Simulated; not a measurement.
**Field gradients of ZrPbO3 from run to run**

Cell of run 1: a computed structure from the Materials Project (it need not be an observed phase), atoms as given.

```cif
data_ZrPbO3
_symmetry_space_group_name_H-M 'Pnma'
_symmetry_Int_Tables_number 62
_cell_length_a 5.9274
_cell_length_b 8.3543
_cell_length_c 5.8893
_cell_angle_alpha 90.000
_cell_angle_beta 90.000
_cell_angle_gamma 90.000
loop_
_atom_site_label
_atom_site_type_symbol
_atom_site_symmetry_multiplicity
_atom_site_Wyckoff_symbol
_atom_site_fract_x
_atom_site_fract_y
_atom_site_fract_z
Zr Zr 4 a 0.0000 0.0000 0.0000
Pb Pb 4 c 0.5239 0.2500 0.0069
O9 O 4 c 0.0158 0.7500 0.0772
O10 O 8 d 0.2875 0.0402 0.2115
```

One atom of each set is listed.

All runs are DFT with the program (plane waves and PAW, scalar-relativistic unless spin–orbit coupling is named, Γ-centred meshes, Fermi–Dirac smearing where given) in this cell.

Run 1: PBE, gradients read without the response of the cores, atoms as given; 420 eV, 4×3×4 k-points, smearing 0.02 eV.
Run 2: r2SCAN, gradients read without the response of the cores, atoms as given; 500 eV, 4×3×4 k-points, smearing 0.02 eV.
Run 3: PBE with spin–orbit coupling, gradients read without the response of the cores, atoms as given; 420 eV, 4×3×4 k-points, smearing 0.02 eV.
Run 4: LDA, gradients read without the response of the cores, atoms as given; 420 eV, 4×3×4 k-points, smearing 0.02 eV; the PAW files are those made for PBE.

| run | Zr V_zz (η) | Pb V_zz (η) | O9 V_zz (η) | O10 V_zz (η) |
| --- | --- | --- | --- | --- |
| 1 | 0.91 (0.52) | -9.60 (0.59) | -1.23 (0.94) | -1.32 (0.31) |
| 2 | ? | ? | ? | ? |
| 3 | 0.91 (0.51) | -10.02 (0.59) | -1.35 (0.97) | -1.45 (0.26) |
| 4 | 0.90 (0.54) | -9.89 (0.59) | -1.52 (0.74) | -1.61 (0.25) |

V_zz in 10²¹ V/m².

(1) Estimate the row of run 2.

## Answers

(1) Zr: 0.89 (0.64); Pb: -9.37 (0.60); O9: -1.12 (0.95); O10: -1.20 (0.32). It lies nearest to run 1, from whose tensors on these sites it differs by 0.23 at most (largest principal value of the difference, on Pb). Taken one at a time, the functional (between the two that differ most) moves the tensors on these sites by up to 0.52 (largest principal value of the change, on Pb), spin–orbit coupling by 0.43 (Pb).

The cell isn't the equilibrium one in runs 2, 4 (calculated pressure -6, -11 GPa), and the entry's cell may itself be off.

Run times: 4 timed runs behind this (inputs of 20 atoms) took 37 s to 5.8 min of wall time each, on one thread of Intel Xeon Platinum 8488C (Sapphire Rapids). Launch command: `dft run input.yaml --threads 1 --pin off --max-ram 3072MiB --backend cpu --events-out ev --progress --plain --runs-dir out`. The hosts were shared, and the program was a development build.
